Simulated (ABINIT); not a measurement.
# B2Ru (Pmmn) in ABINIT: band structure with LDA

Aim: the band structure of B2Ru with LDA.

Program: ABINIT 10.8.3 (patched build). These are calculated values, not measurements. Logs are shortened: lines on timing, memory, paths and dates and some standing lists are left out, and cuts for length are marked. The log counts tension as positive stress, the text compression.

### 1 Starting point

It takes space group Pmmn (No. 59, orthorhombic). The conventional cell has a = 2.865 Å, b = 4.645 Å, c = 4.045 Å, α = 90.00°, β = 90.00°, γ = 90.00°. Ru (site symmetry mm2) has 8 B at 2.16 to 2.25 Å as nearest neighbours. B (site symmetry m) has 3 B at 1.77 to 1.90 Å as nearest neighbours.

### 2 Band structure, LDA

Input file run.abi:

```
# Datasets: ground state, then fixed potential
ndtset 2

# Pseudopotentials
pp_dirpath "./"
pseudos "Ru.LDA_PW-JTH.xml, B.LDA_PW-JTH.xml"

# Structure
acell 3*1.0 Angstrom
rprim
     2.8650000000     0.0000000000     0.0000000000
     0.0000000000     4.6450000000     0.0000000000
     0.0000000000     0.0000000000     4.0450000000
ntypat 2
znucl 44 5
natom 6
typat 1 1 2 2 2 2
xcart
     2.7070326735     4.3888889244     1.1527064799
     0.0000000000     0.0000000000     6.4912356943
     2.7070326735     6.0654444936     4.8844790493
     2.7070326735     2.7123333553     4.8844790493
     0.0000000000     1.6765555691     2.7594631249
     0.0000000000     7.1012222797     2.7594631249
chkprim 0
chksymtnons 0
tolsym 1.0e-6

# Plane-wave basis
ecut 15.0
pawecutdg 30.0

# Exchange and correlation
ixc 7

# Bands and occupations
occopt 3
tsmear 0.05 eV

# SCF cycle
nstep 100

# Output
iomode 3
prtwf 0
prteig 0
prtebands 0
enunit 1
prtden1 1

# Dataset 1
kptopt1 1
ngkpt1 9 6 7
nshiftk1 1
shiftk1 0.0 0.0 0.0
nband1 27
tolvrs1 1.0e-9

# Dataset 2: bands along G-X-S-Y-G-Z-U-R-T-Z
iscf2 -2
getden2 1
nband2 33
nbdbuf2 4
tolwfr2 1.0e-11
kptopt2 -9
ndivsm2 5
prteig2 1
kptbounds2
     0.0000000000     0.0000000000     0.0000000000
    -0.5000000000     0.0000000000     0.0000000000
    -0.5000000000     0.0000000000    -0.5000000000
     0.0000000000     0.0000000000    -0.5000000000
     0.0000000000     0.0000000000     0.0000000000
     0.0000000000    -0.5000000000     0.0000000000
    -0.5000000000    -0.5000000000     0.0000000000
    -0.5000000000    -0.5000000000    -0.5000000000
     0.0000000000    -0.5000000000    -0.5000000000
     0.0000000000    -0.5000000000     0.0000000000
```

Potentials or basis: JTH PAW LDA v2.0.

Command:

```console
$ abinit run.abi > log 2>&1
```

run.abo:

```text
.Version 10.8.3 of ABINIT
 DATASET    1 : space group Pm m n (# 59); Bravais oP (primitive ortho.)
================================================================================
 Values of the parameters that define the memory need for DATASET  1.
     intxc =       0    ionmov =       0      iscf =      17    lmnmax =      18
     lnmax =       6     mgfft =      32  mpssoang =       3    mqgrid =    3001
     natom =       6  nloc_mem =       2    nspden =       1   nspinor =       1
    nsppol =       1      nsym =       8    n1xccc =       1    ntypat =       2
    occopt =       3   xclevel =       1
       mpw =        1026          nfft =       19200          nkpt =          80
 PAW method is used; the additional fine FFT grid is defined by:
   mgfftf=        45    nfftf =     54000
================================================================================
================================================================================

 DATASET    2 : space group Pm m n (# 59); Bravais oP (primitive ortho.)
================================================================================
 Values of the parameters that define the memory need for DATASET  2.
     intxc =       0    ionmov =       0      iscf =      -2    lmnmax =      18
     lnmax =       6     mgfft =      32  mpssoang =       3    mqgrid =    3001
     natom =       6  nloc_mem =       2    nspden =       1   nspinor =       1
    nsppol =       1      nsym =       8    n1xccc =       1    ntypat =       2
    occopt =       3   xclevel =       1
       mpw =        1034          nfft =       19200          nkpt =          62
 PAW method is used; the additional fine FFT grid is defined by:
   mgfftf=        45    nfftf =     54000
================================================================================
================================================================================

--------------------------------------------------------------------------------
------------- Echo of variables that govern the present computation ------------
--------------------------------------------------------------------------------
 -outvars: echo values of preprocessed input variables --------
            acell      1.8897261259E+00  1.8897261259E+00  1.8897261259E+00 Bohr
              amu      1.01070000E+02  1.08110000E+01
          chkprim           0
      chksymtnons           0
             ecut      1.50000000E+01 Hartree
           enunit           1
           getden1          0
           getden2          1
[... 1139 lines left out ...]
    2     -0.00000000049290    -0.00000000079928     3.43501399769332
    3      1.43249999950710     3.20969499939158     2.58475499826918
    4      1.43249999950710     1.43530499900987     2.58475499826918
    5     -0.00000000049290     0.88719499939158     1.46024499903361
    6     -0.00000000049290     3.75780499900987     1.46024499903361
 length scales=  1.889726125908  1.889726125908  1.889726125908 bohr
              =  1.000000000000  1.000000000000  1.000000000000 angstroms
 Eigenvalues (   eV  ) for nkpt=  62  k points:
 kpt#   1, nband= 33, wtk=  1.00000, kpt=  0.0000  0.0000  0.0000 (reduced coord)
 -61.70525  -61.67395  -32.06433  -32.02479  -31.83503  -31.59818  -31.54279  -31.47697
  -2.16878    1.77983    2.94174    5.01430    5.35497    6.51599    7.27270    7.71621
   7.81480    8.57435    8.67619    9.47938    9.93927   10.57734   11.67384   13.45336
  15.48312   16.01449   16.03462   16.67133   17.67425   19.19917   19.26560   19.94552
  22.03771
 kpt#   2, nband= 33, wtk=  1.00000, kpt= -0.0625  0.0000  0.0000 (reduced coord)
 -61.70392  -61.67323  -32.06282  -32.02415  -31.83143  -31.59909  -31.55404  -31.48968
  -2.10867    1.82261    2.97564    5.07685    5.43188    6.44599    7.15931    7.68310
   7.77207    8.42597    8.60007    9.46010    9.92825   10.69668   11.71304   13.44054
  15.47382   15.77288   16.18065   16.74644   17.57191   19.33359   19.37432   20.13605
  22.12365
 kpt#   3, nband= 33, wtk=  1.00000, kpt= -0.1250  0.0000  0.0000 (reduced coord)
 -61.70013  -61.67122  -32.05852  -32.02244  -31.82094  -31.60195  -31.58585  -31.52582
  -1.93030    1.94684    3.07608    5.22199    5.64960    6.24850    6.87371    7.57514
   7.64861    8.03565    8.42511    9.39485    9.92862   11.00431   11.83880   13.39344
  15.39110   15.43193   16.35541   16.96592   17.35054   19.32294   19.79952   20.82886
[... 341 lines left out ...]
  14.29669   14.29670   16.71861   16.71862   19.20092   19.20094   20.03705   20.03706
  21.69040
 kpt#  61, nband= 33, wtk=  1.00000, kpt=  0.0000 -0.5000 -0.0833 (reduced coord)
 -61.68963  -61.68957  -32.05776  -32.05772  -31.70498  -31.70494  -31.50991  -31.50988
  -0.74331   -0.74328    4.35363    4.35365    6.36642    6.36644    7.69521    7.69528
   8.28322    8.28324    8.65909    8.65911    9.60015    9.60021   13.76750   13.76752
  14.24728   14.24728   16.50309   16.50310   19.56096   19.56098   20.13003   20.13003
  21.37032
 kpt#  62, nband= 33, wtk=  1.00000, kpt=  0.0000 -0.5000  0.0000 (reduced coord)
 -61.68963  -61.68958  -32.05702  -32.05697  -31.70522  -31.70518  -31.50994  -31.50991
  -0.79094   -0.79091    4.40674    4.40675    6.31603    6.31606    7.64978    7.64985
   8.36268    8.36270    8.79533    8.79535    9.51502    9.51509   13.87023   13.87025
  14.22843   14.22843   16.41730   16.41730   19.73338   19.73341   20.16708   20.16708
  21.21316

== END DATASET(S) ==============================================================
================================================================================

 -outvars: echo values of variables after computation  --------
            acell      1.8897261259E+00  1.8897261259E+00  1.8897261259E+00 Bohr
           etotal1    -2.0344722840E+02
            fcart1     4.6625866760E-29  1.8405422883E-28  8.6204240963E-03
                      -9.3251733519E-30 -1.8405422883E-28 -8.6204240963E-03
                      -9.3251733519E-30  8.5832924416E-03 -2.8043778877E-03
                      -6.9938800139E-30 -8.5832924416E-03 -2.8043778877E-03
                      -1.1656466690E-29  8.5832924416E-03  2.8043778877E-03
                      -9.3251733519E-30 -8.5832924416E-03  2.8043778877E-03
            rprim      2.8650000000E+00  0.0000000000E+00  0.0000000000E+00
                       0.0000000000E+00  4.6450000000E+00  0.0000000000E+00
                       0.0000000000E+00  0.0000000000E+00  4.0450000000E+00
           strten1     3.9147266637E-04  2.9811141645E-04  3.7798564442E-04
                       0.0000000000E+00  0.0000000000E+00  0.0000000000E+00
           xangst      1.4324999995E+00  2.3224999992E+00  6.0998599961E-01
                      -4.9290165824E-10 -7.9927570854E-10  3.4350139977E+00
                       1.4324999995E+00  3.2096949994E+00  2.5847549983E+00
                       1.4324999995E+00  1.4353049990E+00  2.5847549983E+00
                      -4.9290165824E-10  8.8719499939E-01  1.4602449990E+00
                      -4.9290165824E-10  3.7578049990E+00  1.4602449990E+00
             xred      4.9999999983E-01  4.9999999983E-01  1.5079999990E-01
                      -1.7204246361E-10 -1.7207227310E-10  8.4919999943E-01
                       4.9999999983E-01  6.9099999987E-01  6.3899999957E-01
                       4.9999999983E-01  3.0899999979E-01  6.3899999957E-01
                      -1.7204246361E-10  1.9099999987E-01  3.6099999976E-01
                      -1.7204246361E-10  8.0899999979E-01  3.6099999976E-01
 Calculation completed.
```

Wall time 2.3 min (1 thread of Arm Neoverse V1, shared host); peak memory 0.13 GiB.

What came out:

```
Free energy            : -5536.0811 eV
Pressure               : -10.5 GPa
Largest force          : 0.464 eV/Å
Band gap on the k mesh : none (metal or under the smearing width)
```

Forces on the atoms (eV/Å):
```
Ru   0.000  0.000  0.443
Ru   0.000  0.000 -0.443
B    0.000  0.441 -0.144
B    0.000 -0.441 -0.144
B    0.000  0.441  0.144
B    0.000 -0.441  0.144
```

Levels at the corners of the path, in eV from the Fermi level:
| point | band 18 | band 19 | band 20 | band 21 | band 22 | band 23 | band 24 | band 25 | band 26 | band 27 |
| --- | --- | --- | --- | --- | --- | --- | --- | --- | --- | --- |
| Γ | -3.11 | -3.01 | -2.21 | -1.75 | -1.11 | -0.01 | 1.76 | 3.79 | 4.33 | 4.35 |
| X | -4.88 | -2.20 | -2.20 | 0.57 | 0.57 | 1.67 | 1.67 | 1.73 | 1.73 | 6.44 |
| S | -4.25 | -3.00 | -3.00 | -0.21 | -0.21 | -0.16 | -0.16 | 1.11 | 1.11 | 6.20 |
| Y | -2.96 | -2.48 | -2.33 | -1.89 | -1.86 | -0.74 | 0.80 | 2.86 | 4.16 | 4.55 |
| Γ | -3.11 | -3.01 | -2.21 | -1.75 | -1.11 | -0.01 | 1.76 | 3.79 | 4.33 | 4.35 |
| Z | -3.33 | -2.89 | -2.89 | -2.17 | -2.17 | 2.18 | 2.18 | 2.54 | 2.54 | 4.73 |
| U | -3.75 | -3.68 | -3.68 | -0.31 | -0.31 | 1.40 | 1.40 | 3.44 | 3.44 | 5.05 |
| R | -3.52 | -3.16 | -3.16 | -2.32 | -2.32 | 0.94 | 0.94 | 1.07 | 1.07 | 5.75 |
| T | -4.07 | -2.69 | -2.69 | -1.33 | -1.33 | 0.29 | 0.29 | 2.77 | 2.77 | 5.58 |
| Z | -3.33 | -2.89 | -2.89 | -2.17 | -2.17 | 2.18 | 2.18 | 2.54 | 2.54 | 4.73 |

Caveat: the atomic spheres overlap.
